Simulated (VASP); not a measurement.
# ScS (Fm-3m) in VASP: notebook, part 2 of 2

VASP 6.6.1. The steps go on from the part before.

### 5 Relaxation of cell and atoms, PBEsol

This run uses another cell than the first one, of 17.04 Å³/atom.

Contents of INCAR:

```
SYSTEM = ScS
PREC = Accurate ; ENCUT = 600
EDIFF = 1E-7 ; ISMEAR = 1
SIGMA = 0.2 ; LREAL = .False.
LASPH = .True. ; NELM = 60
ALGO = Normal ; ISIF = 3
LWAVE = .False. ; LCHARG = .False.
GGA = PS ; IBRION = 2
NSW = 80 ; EDIFFG = -0.001
```

Contents of KPOINTS:

```
regular mesh
0
Gamma
  10 10 10
  0 0 0
```

Contents of POSCAR:

```
ScS
1.0
    0.0000000000      2.5731822063      2.5731822063
    2.5731822063      0.0000000000      2.5731822063
    2.5731822063      2.5731822063      0.0000000000
Sc S
1 1
Direct
    0.5000000000      0.5000000000      0.5000000000
    0.0000000000      0.0000000000      0.0000000000
```

Potentials or basis: VASP PAW PBE potentials, release 64 (Sc_sv, S).

The run is started by

```bash
cat potpaw_PBE.64/Sc_sv/POTCAR potpaw_PBE.64/S/POTCAR > POTCAR
mpirun -np 1 vasp_std > vasp.out
```

OUTCAR:

```text
SYSTEM = ScS
   PREC = Accurate
   ENCUT = 600
   EDIFF = 1E-7
   ISMEAR = 1
   LREAL = .False.
   LASPH = .True.
   NELM = 60
   ISIF = 3
   GGA = PS
   IBRION = 2
   NSW = 80
   EDIFFG = -0.001

 ion  position               nearest neighbor table
   1  0.500  0.500  0.500-   2 2.57   2 2.57   2 2.57   2 2.57   2 2.57   2 2.57
   2  0.000  0.000  0.000-   1 2.57   1 2.57   1 2.57   1 2.57   1 2.57   1 2.57

  LATTYP: Found a face centered cubic cell.
 ALAT       =     5.1463644126

  Lattice vectors:

 A1 = (   0.0000000000,   2.5731822063,   2.5731822063)
 A2 = (   2.5731822063,   0.0000000000,   2.5731822063)
 A3 = (   2.5731822063,   2.5731822063,   0.0000000000)

Analysis of symmetry for initial positions (statically):
=====================================================================
 Subroutine PRICEL returns:
 Original cell was already a primitive cell.

 Routine SETGRP: Setting up the symmetry group for a
 face centered cubic supercell.

 Subroutine GETGRP returns: Found 48 space group operations
 (whereof 48 operations were pure point group operations)
 out of a pool of 48 trial point group operations.

The static configuration has the point symmetry O_h .

Analysis of symmetry for dynamics (positions and initial velocities):
=====================================================================
 Subroutine PRICEL returns:
 Original cell was already a primitive cell.
[... 233 lines left out ...]
  ---------------------------------------------------
  ext. energy  EPLUGINS =         0.00000000
  ---------------------------------------------------
  free energy    TOTEN  =       -14.96520790 eV

  energy without entropy =      -14.96732443  energy(sigma->0) =      -14.96591341

 E-fermi :   7.7873     XC(G=0): -11.0975

 val. band max:        7.7578544865   @ k =  -0.4000   0.3000   0.0000
 cond. band min:       7.7968892288   @ k =  -0.1000   0.1000   0.0000
 fundamental gap:      0.0390347424
 Fermi energy:         7.7872707775

 k-point     1 :       0.0000    0.0000    0.0000
  band No.  band energies     occupation
      1     -42.2914      2.00000
      2     -20.9965      2.00000
      3     -20.9965      2.00000
      4     -20.9965      2.00000
      5      -7.8761      2.00000
      6       4.7984      2.00000
      7       4.7984      2.00000
      8       4.7984      2.00000
      9       7.3902      2.01675
     10       7.3902      2.01675
     11       7.3902      2.01675
     12       7.9176      0.11616
[... 331 lines left out ...]
 k-point    24 :       0.4000    0.3000    0.0000
  band No.  band energies     occupation
      1     -42.2715      2.00000
      2     -21.1388      2.00000
      3     -21.0524      2.00000
      4     -21.0466      2.00000
      5      -6.7813      2.00000
      6       1.2674      2.00000
      7       3.2239      2.00000
      8       3.4999      2.00000
      9       6.1711      2.00000
     10       8.8654     -0.00000
     11       9.9939     -0.00000
     12      10.0236     -0.00000

 [... further k-points ...]

------------------------ aborting loop because EDIFF is reached ----------------------------------------

  FORCE on cell =-STRESS in cart. coord.  units (eV):
  Direction    XX          YY          ZZ          XY          YZ          ZX
  --------------------------------------------------------------------------------------
  -------------------------------------------------------------------------------------
  Total        0.0004845      0.0004845      0.0004845     -0.0000000     -0.0000000      0.0000000
  in kB        0.0226931      0.0226931      0.0226931     -0.0000000     -0.0000000      0.0000000
  external PRESSURE =       0.0226931 kB  Pullay stress =       0.0000000 kB
[... 17 lines left out ...]
  FREE ENERGIE OF THE ION-ELECTRON SYSTEM (eV)
  ---------------------------------------------------
  free  energy   TOTEN  =       -14.9652079013 eV

  energy  without entropy=      -14.9673244312  energy(sigma->0) =      -14.96591341

 reached required accuracy - stopping structural energy minimisation
```

OSZICAR:

```text
N       E                     dE             d eps       ncg     rms          rms(c)
DAV:   1     0.192378465468E+03    0.19238E+03   -0.90508E+03  1128   0.156E+03
DAV:   2    -0.194558225915E+01   -0.19432E+03   -0.18910E+03  1208   0.469E+02
[... 23 lines left out ...]
DAV:   1    -0.149660214801E+02   -0.89524E-03   -0.24956E-02  1312   0.251E+00    0.230E-01
DAV:   2    -0.149653143678E+02    0.70711E-03   -0.18270E-03  1576   0.701E-01    0.715E-02
DAV:   3    -0.149652095506E+02    0.10482E-03   -0.29774E-04  1760   0.211E-01    0.241E-02
DAV:   4    -0.149652065802E+02    0.29704E-05   -0.11581E-05  1588   0.330E-02    0.197E-02
DAV:   5    -0.149652081681E+02   -0.15878E-05   -0.13233E-06  1624   0.161E-02    0.166E-03
DAV:   6    -0.149652079640E+02    0.20405E-06   -0.16369E-07   904   0.579E-03    0.128E-03
DAV:   7    -0.149652079013E+02    0.62732E-07   -0.53976E-08   656   0.439E-03
   3 F= -.14965208E+02 E0= -.14965913E+02  d E =-.166313E-03
```

CONTCAR:

```text
ScS
   1.00000000000000
     0.0000000000000000    2.5764080693061602    2.5764080693061602
     2.5764080693061602   -0.0000000000000000    2.5764080693061602
     2.5764080693061602    2.5764080693061602    0.0000000000000000
  Sc              S
     1     1
Direct
     0.5000000000000000    0.5000000000000000    0.5000000000000000
     0.0000000000000000    0.0000000000000000    0.0000000000000000

  0.00000000E+00  0.00000000E+00  0.00000000E+00
  0.00000000E+00  0.00000000E+00  0.00000000E+00
```

Run time: 1.7 min. Hardware: 1 thread of AMD EPYC 7R13, shared host; peak memory 0.16 GiB.

What came out:

```yaml
Free_energy: -14.9652 eV
Relaxed_volume: 17.10 Å³/atom
Relaxed_cell: a = 3.644 Å, b = 3.644 Å, c = 3.644 Å, α = 60.00°, β = 60.00°, γ = 60.00°
Space_group_after_relaxing_to_0.1_Å: Fm-3m (No. 225)
Energy_gained_by_relaxing: 0.1 meV/atom
Ionic_steps: 3
Pressure_after_relaxing: 0.0 GPa
Band_gap_on_the_k_mesh: zero (an odd number of electrons rules out a gap without spin polarisation)
```

Step by step:
| step | energy change (eV) | largest force (eV/Å) | pressure (GPa) | volume (Å³) |
| --- | --- | --- | --- | --- |
| 1 | 0.0000 | 0.0000 | 0.42 | 34.08 |
| 2 | -0.0001 | 0.0000 | -0.29 | 34.29 |
| 3 | -0.0002 | 0.0000 | 0.00 | 34.20 |

Final structure:
```
CELL_PARAMETERS angstrom
0.00000 2.57641 2.57641
2.57641 0.00000 2.57641
2.57641 2.57641 0.00000
ATOMIC_POSITIONS crystal
Sc 0.50000 0.50000 0.50000
S 0.00000 0.00000 0.00000
```

Caveat: the highest band is partly filled, so the run has too few bands; the PAW data sets were made with another functional, which shifts forces and pressure a little; an odd number of electrons without spin polarisation forces a metal; a magnetic or distorted state may lie lower.

### 6 The runs side by side

```csv
task,level,potentials or basis,cell,cutoff (eV),gap on the mesh (eV),pressure (GPa),relaxed volume (Å³/atom)
single point,LDA,"VASP PAW LDA potentials, release 64 (Sc_sv, S)","a = 3.605 Å, angles 60.0°, 2 atoms",520,none,0.4,-
relaxation of cell and atoms,LDA,"VASP PAW LDA potentials, release 64 (Sc_sv, S)","relaxed from a = 3.639 Å, angles 60.0°, 2 atoms",600,none,0.0,16.63
single point,PBEsol,"VASP PAW PBE potentials, release 64 (Sc_sv, S)","a = 3.638 Å, angles 60.0°, 2 atoms",520,none,0.4,-
relaxation of cell and atoms,PBEsol,"VASP PAW PBE potentials, release 64 (Sc_sv, S)","relaxed from a = 3.639 Å, angles 60.0°, 2 atoms",600,none,0.0,17.10
```

Alike in all rows: no spin polarisation; k mesh 10 × 10 × 10; smearing methfessel-paxton 0.2 eV.

Caveats: an odd number of electrons without spin polarisation forces a metal; a magnetic or distorted state may lie lower; the highest band is partly filled, so the run has too few bands (at least some runs); the PAW data sets were made with another functional, which shifts forces and pressure a little (at least some runs).

Total energies depend on the potentials used, so only differences within one code and one set of settings carry meaning.

The gap in the log of VASP goes by the Fermi energy; the results here count the filled bands.